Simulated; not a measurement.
# CuNi: magnetism under pressure and tension, part 2 of 2

Aim: scale the cell of CuNi and follow its moments, with and without spin polarisation. Methods of the runs shown: LAPW and crystal datasets. Companion runs by PAW are cited. Its runs: free moments (LAPW); volume scaled by 0.74 (LAPW); volume scaled by 0.74, no spin polarisation (LAPW); volume scaled by 0.86 (LAPW and crystal datasets); volume scaled by 0.86, no spin polarisation (LAPW); volume scaled by 0.96 (LAPW); volume scaled by 0.96, no spin polarisation (LAPW); volume scaled by 1.04 (LAPW and crystal datasets); volume scaled by 1.1 (LAPW).

DFT PBE; a Materials Project cell. «Crystal datasets» are all-electron PAW datasets made for this crystal. The steps go on from the part before.

### Step 8. Volume scaled by 0.96, LAPW

input.yaml

```yaml
crystal:
  lattice:
    - [1.2222405999, 0.7056609394, 4.0164894228]
    - [-1.2222405999, 0.7056609394, 4.0164894228]
    - [0.0, -1.4113218787, 4.0164894228]
  atoms:
    - { symbol: Cu, position: [0.0, 0.0, 0.0], spin: 0.7 }
    - { symbol: Ni, position: [0.5, 0.5, 0.5], spin: 1.5 }
magnetization:
  spin_polarized: true
kpoints:
  mp_grid: { grid: [15, 15, 15] }
scf:
  occupations: { method: fermi_dirac, width: 0.05 }
  lower_state_search: "off"
hamiltonian:
  xc: pbe
  pseudopotentials: { kind: all_electron, lapw: { basis_error: 0.001 } }
output:
  forces: true
  stress: true
  eigenvalues: false
  populations: true
```

Launch:

```
$ dft run input.yaml --threads 1 --pin off --max-ram 3072MiB --backend cpu --events-out ev --progress --plain --runs-dir out
```

The program printed (excerpt; [...] marks lines left out):

```text
settings of this run that can trade accuracy for cost: output.eigenvalues: false. Do not mix this run's numbers with those of runs without the same settings; the input reference describes each key
Cu: projections on atomic orbitals take those of the free atom 1s2 2s2 2p6 3s2 3p6 3d10 4s1, of charge +0.00 (hamiltonian.pseudopotentials.projection_atoms)
Ni: projections on atomic orbitals take those of the free atom 1s2 2s2 2p6 3s2 3p6 3d8 4s2, of charge +0.00 (hamiltonian.pseudopotentials.projection_atoms)
LAPW: plane waves up to 9.265 Å⁻¹, error target 1.0e-3 eV per atom; small_component_spin mean_spin; Ni in spheres of 1.222 Å, 18 of its electrons in bands, Dirac shells []; Cu in spheres of 1.222 Å, 19 of its electrons in bands, Dirac shells []
[...]
Pseudopotentials: kind: all_electron
Pseudopotential: Cu, LAPW, valence charge 19, Koelling and Harmon's equation, gaussian nucleus
Pseudopotential: Ni, LAPW, valence charge 18, Koelling and Harmon's equation, gaussian nucleus
Functional definition: PBE
[...]
WARN: the starting moments were not kept: the SCF closed with an absolute magnetisation of 6.4e-5 μB, where they sum to 2.2 μB in size (2 sites). That is at most 0.1 of that sum. Measured as dr2_m measures the in/out step, that magnetisation stands 9.4e-10 eV from none, at or under the [...]
Magnetization: -0.0001 μB (18.5000 up, 18.5000 down)
Absolute magnetization: 0.0001 μB (∫|ρ↑−ρ↓|)
Spin contamination: 0.0000 ħ² per cell (⟨S²⟩ above its minimum at these occupations)
Per-site moments (μB) at R_I (Å): [(1.8911378099062404e-6, 1.2222405816871098), (-5.7126444554356226e-5, 1.2222405816871098)]
Free energy (F): -86417.030770 eV
[...]
E sigma→0 (E₀):  -86417.023800 eV
Entropy (-TS):   -0.013939 eV (-6.969 meV/atom)
Fermi energy:    19.188384 eV
[...]
--- Forces (eV/Å), atoms counted from 1 ---
  atom   1  Cu    -0.00000000    -0.00000000    -0.00000000
  atom   2  Ni     0.00000000     0.00000000    -0.00000000
[...]
--- Stress (GPa, compression-positive) ---
       17.878875       0.000000       0.000000
       -0.000000      17.878875       0.000000
        0.000000       0.000000      18.312682
  P = ⅓ Tr σ = 18.0235 GPa (180.235 kbar)
--- Löwdin populations: 2 sites ---
  site symbol       q [e]    m [muB]
     0     Cu     28.7550    -0.0000
     1     Ni     27.8631    -0.0001
  spilling = 0.006700 (of n_electrons = 57.000000)
settings of this run that can trade accuracy for cost: output.eigenvalues: false. Do not mix this run's numbers with those of runs without the same settings; the input reference describes each key
```

Wall time 7 min (1 thread of Arm Neoverse V1, shared host); peak memory 1.5 GiB.

In short: total moment 0.00 μB; site moments Cu1 0.00, Ni2 0.00 μB; pressure 18.02 GPa.

### Step 9. Volume scaled by 0.96, no spin polarisation, LAPW

Changes to input.yaml since step 8:

```diff
@@ -6,6 +6,4 @@
   atoms:
-    - { symbol: Cu, position: [0.0, 0.0, 0.0], spin: 0.7 }
-    - { symbol: Ni, position: [0.5, 0.5, 0.5], spin: 1.5 }
-magnetization:
-  spin_polarized: true
+    - { symbol: Cu, position: [0.0, 0.0, 0.0] }
+    - { symbol: Ni, position: [0.5, 0.5, 0.5] }
 kpoints:
@@ -22,2 +20 @@
   eigenvalues: false
-  populations: true
```

Launch:

```
$ dft run input.yaml --threads 1 --pin off --max-ram 3072MiB --backend cpu --events-out ev --progress --plain --runs-dir out
```

The program printed (excerpt; [...] marks lines left out):

```text
settings of this run that can trade accuracy for cost: output.eigenvalues: false. Do not mix this run's numbers with those of runs without the same settings; the input reference describes each key
LAPW: plane waves up to 9.265 Å⁻¹, error target 1.0e-3 eV per atom; small_component_spin mean_spin; Ni in spheres of 1.222 Å, 18 of its electrons in bands, Dirac shells []; Cu in spheres of 1.222 Å, 19 of its electrons in bands, Dirac shells []
[...]
[... 4 set-up lines as earlier in the session ...]
[...]
Crystal: 2 atoms, lattice volume = 20.785 Å³
Basis set: ecut = 327.0373410948858 eV, 275 PW (Γ), FFT grids on a1−a3, a2−a3, a3, exchange–correlation at level 2
[...]
the basis was enlarged: its passes take 713.4 KiB over the memory plan, 1 of 1 planned eigensolver slots
[...]
SCF iter  11: F=-86417.030774 eV  HF=-86417.030774 eV  |F-HF|=5.17e-8  |Δ(HF+E_count)|=   2.43e-6  Δρ=6.42e-6  dr2=8.87e-9  ethr=1.31e-8  ⟨swp⟩=2.0  Hψ=22387  notcnv=0
[...]
SCF converged after 11 iterations
Free energy (F): -86417.030774 eV
[...]
E sigma→0 (E₀):  -86417.023805 eV
Entropy (-TS):   -0.013939 eV (-6.969 meV/atom)
Fermi energy:    19.188507 eV
[...]
--- Forces (eV/Å), atoms counted from 1 ---
  atom   1  Cu     0.00000000    -0.00000000     0.00000000
  atom   2  Ni     0.00000000    -0.00000000    -0.00000000
[...]
--- Stress (GPa, compression-positive) ---
       17.878255       0.000000       0.000000
       -0.000000      17.878255       0.000000
        0.000000       0.000000      18.310974
  P = ⅓ Tr σ = 18.0225 GPa (180.225 kbar)
settings of this run that can trade accuracy for cost: output.eigenvalues: false. Do not mix this run's numbers with those of runs without the same settings; the input reference describes each key
```

Run time: 85 s. Hardware: 1 thread of Arm Neoverse V1, shared host; peak memory 1 GiB.

In short: pressure 18.02 GPa.

### Step 10. Volume scaled by 1.04, LAPW

input.yaml

```yaml
crystal:
  lattice:
    - [1.2552900158, 0.7247420285, 4.1250953957]
    - [-1.2552900158, 0.7247420285, 4.1250953957]
    - [0.0, -1.4494840571, 4.1250953957]
  atoms:
    - { symbol: Cu, position: [0.0, 0.0, 0.0], spin: 0.7 }
    - { symbol: Ni, position: [0.5, 0.5, 0.5], spin: 1.5 }
magnetization:
  spin_polarized: true
kpoints:
  mp_grid: { grid: [15, 15, 15] }
scf:
  occupations: { method: fermi_dirac, width: 0.05 }
  lower_state_search: "off"
hamiltonian:
  xc: pbe
  pseudopotentials: { kind: all_electron, lapw: { basis_error: 0.001 } }
output:
  forces: true
  stress: true
  eigenvalues: false
  populations: true
```

Launch:

```
$ dft run input.yaml --threads 1 --pin off --max-ram 3072MiB --backend cpu --events-out ev --progress --plain --runs-dir out
```

The program printed (excerpt; [...] marks lines left out):

```text
settings of this run that can trade accuracy for cost: output.eigenvalues: false. Do not mix this run's numbers with those of runs without the same settings; the input reference describes each key
Cu: projections on atomic orbitals take those of the free atom 1s2 2s2 2p6 3s2 3p6 3d10 4s1, of charge +0.00 (hamiltonian.pseudopotentials.projection_atoms)
Ni: projections on atomic orbitals take those of the free atom 1s2 2s2 2p6 3s2 3p6 3d8 4s2, of charge +0.00 (hamiltonian.pseudopotentials.projection_atoms)
LAPW: plane waves up to 8.980 Å⁻¹, error target 1.0e-3 eV per atom; small_component_spin mean_spin; Ni in spheres of 1.255 Å, 18 of its electrons in bands, Dirac shells []; Cu in spheres of 1.255 Å, 19 of its electrons in bands, Dirac shells []
[...]
[... 4 set-up lines as earlier in the session ...]
[...]
WARN: the net moment that the starting moments add up to was not kept: the SCF closed with a net magnetisation of 2.0e-1 μB in size, at most 0.1 of the 2.2 μB that the starting moments add up to as vectors. Its absolute magnetisation is 2.6e-1 μB, where they sum to 2.2 μB in size (2 [...]
Magnetization: 0.2048 μB (18.6024 up, 18.3976 down)
Absolute magnetization: 0.2512 μB (∫|ρ↑−ρ↓|)
Spin contamination: 0.0050 ħ² per cell (⟨S²⟩ above its minimum at these occupations)
Per-site moments (μB) at R_I (Å): [(-0.0062593443041976116, 1.2552899970948452), (0.22135166355809233, 1.2552899970948452)]
Free energy (F): -86417.126511 eV
[...]
E sigma→0 (E₀):  -86417.119315 eV
Entropy (-TS):   -0.014392 eV (-7.196 meV/atom)
Fermi energy:    17.329429 eV
[...]
--- Forces (eV/Å), atoms counted from 1 ---
  atom   1  Cu     0.00000000     0.00000000     0.00000000
  atom   2  Ni     0.00000000     0.00000000     0.00000000
[...]
--- Stress (GPa, compression-positive) ---
        0.926743      -0.000000       0.000000
       -0.000000       0.926743      -0.000000
        0.000000      -0.000000       1.055736
  P = ⅓ Tr σ = 0.9697 GPa (9.697 kbar)
--- Löwdin populations: 2 sites ---
  site symbol       q [e]    m [muB]
     0     Cu     28.7658     0.0011
     1     Ni     27.8552     0.2181
  spilling = 0.006650 (of n_electrons = 57.000000)
settings of this run that can trade accuracy for cost: output.eigenvalues: false. Do not mix this run's numbers with those of runs without the same settings; the input reference describes each key
```

Run time: 5 min. Hardware: 1 thread of Arm Neoverse V1, shared host; peak memory 1.4 GiB.

In short: total moment 0.20 μB; site moments Cu1 -0.01, Ni2 0.22 μB; pressure 0.97 GPa.

### Step 11. Volume scaled by 1.04, crystal datasets

Changes to input.yaml since step 10:

```diff
@@ -17,3 +17,3 @@
   xc: pbe
-  pseudopotentials: { kind: all_electron, lapw: { basis_error: 0.001 } }
+  pseudopotentials: { kind: all_electron, datasets: crystal }
 output:
@@ -22,2 +22 @@
   eigenvalues: false
-  populations: true
```

Launch:

```
$ dft run input.yaml --threads 1 --pin off --max-ram 3072MiB --backend cpu --events-out ev --progress --plain --runs-dir out
```

The program printed (excerpt; [...] marks lines left out):

```text
settings of this run that can trade accuracy for cost: output.eigenvalues: false. Do not mix this run's numbers with those of runs without the same settings; the input reference describes each key
[...]
[... 1 set-up line as earlier in the session ...]
Pseudopotential: Cu, paw, valence charge 19, recommended cutoff 320 eV (normal), Koelling and Harmon's equation, gaussian nucleus
Pseudopotential: Ni, paw, valence charge 18, recommended cutoff 320 eV (normal), Koelling and Harmon's equation, gaussian nucleus
[... 1 set-up line as earlier in the session ...]
[...]
Crystal: 2 atoms, lattice volume = 22.517 Å³
Basis set: ecut = 320 eV, 301 PW (Γ), FFT grids on a1−a3, a2−a3, a3, exchange–correlation on 36×36×60 points (8 copies of the dense FFT grid, shifted against one another)
Bands: 24, of which v1, the nominal top of the filled ones, is band 19 counted from 1 (18 counted from 0)
[... 2 set-up lines as earlier in the session ...]
[...]
WARN: the net moment that the starting moments add up to was not kept: the SCF closed with a net magnetisation of 2.0e-1 μB in size, at most 0.1 of the 2.2 μB that the starting moments add up to as vectors. Its absolute magnetisation is 2.5e-1 μB, where they sum to 2.2 μB in size (2 [...]
By the cutoff:   a pressure is off by up to 0.008 GPa (1.2 times the spheres' own share and the shells' term, over an atom's volume, and 0.004 GPa: a bound that held against runs at twice the plane waves)
Past the cutoffs: a stress includes 0.0006 GPa for waves and charges beyond them, in addition to the slope of what the spheres take
In the spheres:  the bands' charges fall short by 1.4e-7 e at most (sound up to 1e-3)
Fermi energy:    17.329383 eV
[...]
  The terms above E_closure are by the made datasets' own strengths, without shells solved beside the bands.
--- Forces (eV/Å), atoms counted from 1 ---
  atom   1  Cu     0.00000000     0.00000000    -0.00000000
  atom   2  Ni    -0.00000000     0.00000000     0.00000000
[...]
--- Stress (GPa, compression-positive) ---
        0.928694      -0.000000       0.000000
       -0.000000       0.928694      -0.000000
        0.000000      -0.000000       1.056219
  P = ⅓ Tr σ = 0.9712 GPa (9.712 kbar)
settings of this run that can trade accuracy for cost: output.eigenvalues: false. Do not mix this run's numbers with those of runs without the same settings; the input reference describes each key
```

Wall time 2.4 min (1 thread of Arm Neoverse V1, shared host); peak memory 1.3 GiB.

Read from it: total moment 0.21 μB; site moments Cu1 0.00, Ni2 0.23 μB; pressure 0.97 GPa.

### Step 12. Volume scaled by 1.1, LAPW

input.yaml

```yaml
crystal:
  lattice:
    - [1.2789803041, 0.7384196229, 4.2029456918]
    - [-1.2789803041, 0.7384196229, 4.2029456918]
    - [0.0, -1.4768392458, 4.2029456918]
  atoms:
    - { symbol: Cu, position: [0.0, 0.0, 0.0], spin: 0.7 }
    - { symbol: Ni, position: [0.5, 0.5, 0.5], spin: 1.5 }
magnetization:
  spin_polarized: true
kpoints:
  mp_grid: { grid: [15, 15, 15] }
scf:
  occupations: { method: fermi_dirac, width: 0.05 }
  lower_state_search: "off"
hamiltonian:
  xc: pbe
  pseudopotentials: { kind: all_electron, lapw: { basis_error: 0.001 } }
output:
  forces: true
  stress: true
  eigenvalues: false
  populations: true
```

Launch:

```
$ dft run input.yaml --threads 1 --pin off --max-ram 3072MiB --backend cpu --events-out ev --progress --plain --runs-dir out
```

The program printed (excerpt; [...] marks lines left out):

```text
settings of this run that can trade accuracy for cost: output.eigenvalues: false. Do not mix this run's numbers with those of runs without the same settings; the input reference describes each key
Cu: projections on atomic orbitals take those of the free atom 1s2 2s2 2p6 3s2 3p6 3d10 4s1, of charge +0.00 (hamiltonian.pseudopotentials.projection_atoms)
Ni: projections on atomic orbitals take those of the free atom 1s2 2s2 2p6 3s2 3p6 3d8 4s2, of charge +0.00 (hamiltonian.pseudopotentials.projection_atoms)
LAPW: plane waves up to 8.786 Å⁻¹, error target 1.0e-3 eV per atom; small_component_spin mean_spin; Ni in spheres of 1.279 Å, 18 of its electrons in bands, Dirac shells []; Cu in spheres of 1.279 Å, 19 of its electrons in bands, Dirac shells []
[...]
[... 2 set-up lines as earlier in the session ...]
[...]
Per-site moments (μB) at R_I (Å): [(-0.007786831484601464, 1.278980285076032), (0.2833099551869491, 1.278980285076032)]
Free energy (F): -86417.097697 eV
[...]
E sigma→0 (E₀):  -86417.090145 eV
Entropy (-TS):   -0.015104 eV (-7.552 meV/atom)
Fermi energy:    16.125452 eV
[...]
--- Forces (eV/Å), atoms counted from 1 ---
  atom   1  Cu     0.00000000    -0.00000000     0.00000000
  atom   2  Ni     0.00000000     0.00000000    -0.00000000
[...]
--- Stress (GPa, compression-positive) ---
       -7.632865       0.000000      -0.000000
        0.000000      -7.632865       0.000000
       -0.000000       0.000000      -7.489928
  P = ⅓ Tr σ = -7.5852 GPa (-75.852 kbar)
--- Löwdin populations: 2 sites ---
  site symbol       q [e]    m [muB]
     0     Cu     28.7739     0.0015
     1     Ni     27.8503     0.2796
  spilling = 0.006592 (of n_electrons = 57.000000)
settings of this run that can trade accuracy for cost: output.eigenvalues: false. Do not mix this run's numbers with those of runs without the same settings; the input reference describes each key
```

Run time: 4.5 min. Hardware: 1 thread of Arm Neoverse V1, shared host; peak memory 1.4 GiB.

Result: total moment 0.26 μB; site moments Cu1 -0.01, Ni2 0.28 μB; pressure -7.59 GPa.

### Step 13. All runs together

The PAW rows are taken from companion runs at the same settings.

| method | volume × | start | largest site moment (μB) | total moment (μB) | pressure (GPa) | gain by magnetism (meV/atom) |
| --- | --- | --- | --- | --- | --- | --- |
| LAPW | 0.74 | no spin | – | – | 138.2 | – |
| LAPW | 0.74 | moments | 0.00 | 0.00 | 138.2 | 0.0 |
| LAPW | 0.86 | no spin | – | – | 54.2 | – |
| LAPW | 0.86 | moments | 0.00 | 0.00 | 54.2 | 0.0 |
| LAPW | 0.96 | no spin | – | – | 18.0 | – |
| LAPW | 0.96 | moments | 0.00 | 0.00 | 18.0 | 0.0 |
| LAPW | 1 | moments | 0.16 | 0.15 | 8.5 | – |
| LAPW | 1.04 | moments | 0.22 | 0.20 | 1.0 | – |
| LAPW | 1.1 | moments | 0.28 | 0.26 | -7.6 | – |
| PAW | 0.66 | no spin | – | – | 241.7 | – |
| PAW | 0.66 | moments | 0.00 | 0.00 | 241.7 | 0.0 |
| PAW | 0.66 | small moments | 0.00 | 0.00 | 241.7 | 0.0 |
| PAW | 0.74 | no spin | – | – | 138.0 | – |
| PAW | 0.74 | moments | 0.00 | 0.00 | 138.0 | 0.0 |
| PAW | 0.8 | no spin | – | – | 88.5 | – |
| PAW | 0.8 | moments | 0.00 | 0.00 | 88.5 | 0.0 |
| PAW | 0.86 | no spin | – | – | 54.2 | – |
| PAW | 0.86 | moments | 0.00 | 0.00 | 54.2 | 0.0 |
| PAW | 0.92 | no spin | – | – | 30.1 | – |
| PAW | 0.92 | moments | 0.00 | 0.00 | 30.1 | 0.0 |
| PAW | 0.92 | small moments | 0.00 | 0.00 | 30.1 | 0.0 |
| PAW | 0.96 | no spin | – | – | 18.0 | – |
| PAW | 0.96 | moments | 0.00 | 0.00 | 18.0 | 0.0 |
| PAW | 1 | no spin | – | – | 8.5 | – |
| PAW | 1 | moments | 0.16 | 0.15 | 8.6 | 0.1 |
| PAW | 1.04 | no spin | – | – | 0.9 | – |
| PAW | 1.04 | moments | 0.22 | 0.20 | 1.0 | 0.3 |
| PAW | 1.1 | no spin | – | – | -7.7 | – |
| PAW | 1.1 | moments | 0.29 | 0.26 | -7.6 | 0.9 |
| PAW | 1.25 | no spin | – | – | -19.7 | – |
| PAW | 1.25 | moments | 0.37 | 0.33 | -19.5 | 2.9 |
| crystal datasets | 0.86 | moments | 0.00 | 0.00 | 54.2 | – |
| crystal datasets | 1.04 | moments | 0.23 | 0.21 | 1.0 | – |

### Step 14. What came out

What follows sums up all 2 parts.

| quantity | value |
| --- | --- |
| total moment at 0.66 (PAW) | 0.00 μB |
| total moment at 1 (PAW) | 0.15 μB |
| total moment at 1.25 (PAW) | 0.33 μB |

By PAW the total moment runs from 0.00 μB at 0.66 of the volume to 0.33 μB at 1.25. The magnetic state is the one reached from the start moments in this cell; it needn't be the ground state. The k mesh (15×15×15) wasn't tested for convergence.
